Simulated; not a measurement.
Space group P3m1 (No. 156). a = 3.417 Å, b = 3.417 Å, c = 5.746 Å, α = 90.00°, β = 90.00°, γ = 120.00°
```
atom site symmetry x y z
  Ti    1b       3m.  0.3333  0.6667  0.9848
  Se    1c       3m.  0.6667  0.3333  0.2672
   S    1a       3m.  0.0000  0.0000  0.7480
```

Equation of state of this TiSeS structure (not necessarily the ground state), with shape and atoms relaxed at each volume where symmetry leaves them free. It has no gap at any of these volumes. All numbers below come from DFT PBE+D3(BJ), scalar-relativistic, plane waves, PAW.

Cutoff 420 eV; k points 12×12×8 on the computed 3-atom cell (Γ-centred); Gaussian smearing, width 0.10 eV; no spin polarisation.

| V (Å³/atom) | E − E(largest V) (meV/atom) | P (GPa) |
| --- | --- | --- |
| 17.047 | 31.79 | 7.81 |
| 17.628 | 8.47 | 5.14 |
| 18.209 | -6.12 | 2.98 |
| 18.790 | -13.73 | 1.28 |
| 19.371 | -15.99 | 0.01 |
| 19.953 | -14.24 | -0.96 |
| 20.534 | -9.44 | -1.66 |
| 21.309 | 0.00 | -2.19 |

**Question.** Fit a third-order Birch–Murnaghan equation to E(V).

**Answer.** V0 = 19.38 Å³/atom, B0 = 36 GPa, B0' = 8.5.

Wall-clock times with 3 atoms in the input, where recorded: PBE+D3(BJ) cell relaxation, 34 s; PBE+D3(BJ) fixed-volume relaxation (7 runs), 86 s to 2.2 min each. They ran on one thread of Arm Neoverse V1. The times give a sense of scale, and aren't a controlled comparison. The hosts were shared with other jobs. The program was a development build.
